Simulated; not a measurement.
Structure relaxation of Hg4Pt

All numbers below come from DFT PBE, scalar-relativistic, plane waves, PAW. Cutoff 420 eV, Γ-centred k mesh, Gaussian smearing, no spin polarisation in the final step.

The start is a database structure of Hg4Pt, space group Im-3m (No. 229).

```yaml
crystal:
  lattice:
    - [-3.09300, 3.09300, 3.09300]
    - [3.09300, -3.09300, 3.09300]
    - [3.09300, 3.09300, -3.09300]
  atoms:
    - { symbol: Hg, position: [0.50000, 0.50000, 0.50000] }
    - { symbol: Hg, position: [0.50000, 0.00000, 0.00000] }
    - { symbol: Hg, position: [0.00000, 0.00000, 0.50000] }
    - { symbol: Hg, position: [0.00000, 0.50000, 0.00000] }
    - { symbol: Pt, position: [0.00000, 0.00000, 0.00000] }
```

Steps on the 4×4×4 mesh (5 atoms). 6 of 6 steps are shown, and the free energy counts from the last. Trial steps that were taken back and renewals of the plane-wave basis can be among the rows.

```
step  ΔF (meV/atom) V (Å³/atom) P (GPa)
   1           33.6        23.67     6.33
   2           19.1        27.31    -2.82
   3            2.7        26.07    -1.17
   4            1.0        25.26     0.74
   5            0.5        25.54     0.00
   6            0.0        25.54    -0.02
```

A final relaxation ran on a 8×8×8 mesh. The relaxed crystal, Im-3m (No. 229):

```
Hg Pt
1.0
    -3.18330    3.18330    3.18330
     3.18330   -3.18330    3.18330
     3.18330    3.18330   -3.18330
Hg Pt
4 1
Direct
  0.50000 0.50000 0.50000
  0.50000 0.00000 0.00000
  0.00000 0.00000 0.50000
  0.00000 0.50000 0.00000
  0.00000 0.00000 0.00000
```

```json
{
 "Volume per atom": "25.81 Å³",
 "Density": "12.84 g/cm³",
 "Energy over the elements": "-0.12 eV/atom",
 "Gap on the 8×8×8 mesh": "0 eV (a metal)"
}
```

The zero of energy is the elements' standard structures at the same level; no fitted shifts are applied.

The final run used a 8×8×8 mesh on its 5-atom cell and 0.10 eV smearing. The k mesh leaves about 4 meV/atom of noise in metals. Spin–orbit coupling is left out.

Symmetry constrained the relaxation, so the result can be a saddle point.

Cost: 3 runs of about 1.2 core-minutes in all, on Arm Neoverse V2 (shared hosts).